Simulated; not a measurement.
SiO2:

```
CELL_PARAMETERS angstrom
-5.10850 3.97895 2.47825
5.10850 -3.97895 2.47825
5.10850 3.97895 -2.47825
ATOMIC_POSITIONS crystal
Si 0.14340 0.89817 0.04157
Si 0.85660 0.10183 0.95843
Si 0.14340 0.60183 0.74523
Si 0.85660 0.39817 0.25477
O 0.90569 0.90569 0.00000
O 0.90569 0.40569 0.50000
O 0.03390 0.70843 0.82547
O 0.88296 0.20843 0.17453
O 0.12464 0.73590 0.23008
O 0.50582 0.89456 0.76992
O 0.12464 0.39456 0.88874
O 0.50582 0.23590 0.11126
```

Base run:

```yaml
Program: an electronic-structure code
Functional: PBE
Potentials_or_basis: built-in PAW
Cutoff: 300 eV
Density_cutoff: 1200 eV
k_mesh: 6 × 6 × 6
Occupations: fermi-dirac, width 0.05 eV
Spin: no spin polarisation
```

Its results: band gap on the k mesh 5.70 eV, indirect (least direct gap 5.97 eV); pressure 2.9 GPa; largest force 0.401 eV/Å.

Task: The run is repeated on the same cell with these changes: functional from PBE to PBEsol; cutoff from 300 eV to 420 eV (not typed: the program's choice for these potentials). What comes out?

Result: Band gap on the k mesh 5.75 eV, indirect (least direct gap 6.03 eV); pressure 1.0 GPa; largest force 0.257 eV/Å.

PBEsol binds more tightly than PBE, so the same cell stands under less pressure.

Caveats: the pressure holds a Pulay correction of +17.4 GPa for the finite cutoff (some runs); the cutoff lies under the one recommended for these potentials (some runs); the PAW data sets come from PBE, with cores solved anew for the run's functional, which leaves a small shift of forces and pressure (some runs).

Wall-clock times with 12 atoms in the input: PBE single point, 5 s; PBEsol band structure, 56 s. They ran on 4 threads of Arm Neoverse V2. Launch command: `dft run input.yaml --threads 4 --pin off --max-ram 11264MiB --backend cpu --events-out ev --progress --plain --runs-dir out`. The times give a sense of scale, and aren't a controlled comparison. The hosts were shared, and the program was a development build.
